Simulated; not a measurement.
# Ga3AsP2: the cost of one run

Computed with an electronic-structure code (DFT PBE, scalar-relativistic, plane waves, PAW, unless a step's input says otherwise).

**1. The structure to begin with**

The structure is cubic, space group F-43m (No. 216). Conventional cell: a = 5.745 Å, b = 5.745 Å, c = 5.745 Å, α = 90.00°, β = 90.00°, γ = 90.00°. Ga (site symmetry -43m) is surrounded by 4 As at 2.49 Å. As (site symmetry -43m) is surrounded by 4 Ga at 2.49 Å.

Coordinates:

```xyz
2
Lattice="0.0000 2.8727 2.8727 2.8727 0.0000 2.8727 2.8727 2.8727 0.0000" Properties=species:S:1:pos:R:3 pbc="T T T"
Ga    0.0000    0.0000    0.0000
As    1.4363    1.4363    1.4363
```

This cell was relaxed beforehand with the same method: volume 23.71 Å³/atom, gap on the mesh 0.16 eV.

**2. Next: the 1/2 superlattice along [001]**

m/n counts planes of the exchanged element. Cell and atoms relax; the formation energy counts from both relaxed end members (-4319.9303 eV an atom, and -2269.7787 eV an atom for GaP).

The cell holds 3 Ga, 1 As, 2 P: a = 3.950 Å, b = 3.950 Å, c = 8.832 Å, α = 102.92°, β = 102.92°, γ = 90.00°.

**3. Relaxing it**

input.yaml reads:

```yaml
crystal:
  lattice:
    - [0.0, -3.9496625032, 0.0]
    - [3.9496625032, 0.0, 0.0]
    - [-1.9748312516, 1.9748312516, 8.3784994183]
  atoms:
    - { symbol: Ga, position: [0.0, 0.0, 0.0] }
    - { symbol: Ga, position: [0.6666666667, 0.6666666667, 0.3333333333] }
    - { symbol: As, position: [0.5833333333, 0.0833333333, 0.1666666667] }
    - { symbol: P, position: [0.25, 0.75, 0.5] }
    - { symbol: Ga, position: [0.3333333333, 0.3333333333, 0.6666666667] }
    - { symbol: P, position: [0.9166666667, 0.4166666667, 0.8333333333] }
basis:
  ecutwfc: 420
kpoints:
  mp_grid: { grid: [8, 8, 8] }
hamiltonian:
  xc: pbe
scf:
  occupations: { method: gaussian, width: 0.1 }
output:
  forces: true
  stress: true
  eigenvalues: true
  populations: true
relax:
  adjacent_minimum: "off"
  f_tol: 0.01
  max_steps: 45
  cell: { stress_tol: 0.05 }
```

Launch:

```sh
dft run input.yaml --threads 2 --pin off --max-ram 5120MiB --backend cpu --events-out ev --progress --plain --runs-dir out
```

**Question.** How long does this run take on 2 threads of Intel Xeon 6975P-C (Granite Rapids), shared host, and how much memory does it need?

About 30 s, with a peak of 0.61 GiB.
